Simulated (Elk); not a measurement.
**Mo (Im-3m): loss function against momentum transfer**

```yaml
crystal:
  lattice:
    - [-1.57342, 1.57342, 1.57342]
    - [1.57342, -1.57342, 1.57342]
    - [1.57342, 1.57342, -1.57342]
  atoms:
    - { symbol: Mo, position: [0.00000, 0.00000, 0.00000] }
```

Conventional cell: a = 3.147 Å, b = 3.147 Å, c = 3.147 Å, α = 90.00°, β = 90.00°, γ = 90.00°. Around Mo (atom 1) lie 8 Mo at 2.73 Å.

Computed, not measured; unless marked otherwise by PBEsol, all-electron APW+lo in Elk 11.2.3 with local patches, scalar-relativistic. k mesh 10×10×10, line width of 0.190 eV, RKmax 7.5. Cell and positions are as listed in the database, not relaxed.

Random-phase approximation with local fields up to 2.2 bohr⁻¹ and an energy cutoff (emaxrf) of 41 eV, q along [100], window to 30 eV, curves smoothed by a further Gaussian of 0.3 eV.

Problem. Where does the highest loss peak inside the window lie at each momentum transfer?

Solution. 

| q (Å⁻¹) | peak (eV) | height |
| --- | --- | --- |
| 0.399 | 24.77 | 2.72 |
| 0.799 | 26.10 | 1.75 |
| 1.198 | 22.57 | 1.24 |

The highest peak can change from one feature to another as q grows.

Problem. Tabulate −Im 1/ε(q, E).

Solution. 

| E (eV) | q = 0.40 | q = 0.80 | q = 1.20 |
| --- | --- | --- | --- |
| 0.8 | 0.005 | 0.004 | 0.003 |
| 1.4 | 0.012 | 0.009 | 0.007 |
| 2.0 | 0.024 | 0.016 | 0.016 |
| 2.6 | 0.032 | 0.021 | 0.022 |
| 3.2 | 0.034 | 0.027 | 0.032 |
| 3.8 | 0.037 | 0.032 | 0.045 |
| 4.4 | 0.041 | 0.039 | 0.055 |
| 5.0 | 0.040 | 0.048 | 0.061 |
| 5.6 | 0.044 | 0.058 | 0.079 |
| 6.2 | 0.056 | 0.080 | 0.099 |
| 6.8 | 0.067 | 0.090 | 0.117 |
| 7.4 | 0.071 | 0.088 | 0.127 |
| 8.0 | 0.089 | 0.094 | 0.139 |
| 8.6 | 0.156 | 0.142 | 0.184 |
| 9.2 | 0.215 | 0.225 | 0.185 |
| 9.8 | 0.298 | 0.443 | 0.213 |
| 10.4 | 0.597 | 0.599 | 0.403 |
| 11.0 | 0.754 | 0.570 | 0.547 |
| 11.6 | 0.400 | 0.419 | 0.440 |
| 12.2 | 0.342 | 0.275 | 0.375 |
| 12.8 | 0.331 | 0.255 | 0.252 |
| 13.4 | 0.343 | 0.313 | 0.230 |
| 14.0 | 0.399 | 0.361 | 0.265 |
| 14.6 | 0.368 | 0.311 | 0.280 |
| 15.2 | 0.388 | 0.295 | 0.264 |
| 15.8 | 0.383 | 0.327 | 0.290 |
| 16.4 | 0.363 | 0.388 | 0.334 |
| 17.0 | 0.400 | 0.469 | 0.402 |
| 17.6 | 0.385 | 0.429 | 0.378 |
| 18.2 | 0.383 | 0.475 | 0.412 |
| 18.8 | 0.461 | 0.635 | 0.529 |
| 19.4 | 0.619 | 0.618 | 0.546 |
| 20.0 | 0.697 | 0.631 | 0.590 |
| 20.6 | 0.893 | 0.713 | 0.622 |
| 21.2 | 0.921 | 0.841 | 0.837 |
| 21.8 | 1.058 | 1.155 | 0.990 |
| 22.4 | 1.250 | 1.373 | 1.221 |
| 23.0 | 1.417 | 1.227 | 1.152 |
| 23.6 | 1.797 | 1.302 | 1.028 |
| 24.2 | 2.454 | 1.450 | 0.843 |
| 24.8 | 2.716 | 1.488 | 0.874 |
| 25.4 | 2.581 | 1.650 | 1.038 |
| 26.0 | 2.307 | 1.747 | 0.954 |
| 26.6 | 2.155 | 1.634 | 1.019 |
| 27.2 | 1.969 | 1.458 | 1.061 |
| 27.8 | 1.516 | 1.356 | 0.900 |
| 28.4 | 0.981 | 1.185 | 0.754 |
| 29.0 | 0.751 | 1.019 | 0.752 |
| 29.6 | 0.671 | 0.937 | 0.737 |

Keep in mind: coarse k mesh; this read-out of Elk was held against a second program or published values on a few crystals only; spectra summed at the mesh points alone; local fields cut at few waves; the k mesh is coarse, so small wiggles aren't features, and a higher peak can lie above the window.

Timing: 3 timed runs behind this took 87 to 88 s of wall time each, on one thread of Arm Neoverse N1. Launch command: `OMP_NUM_THREADS=1 elk`. The hosts were shared, so the times are rough.
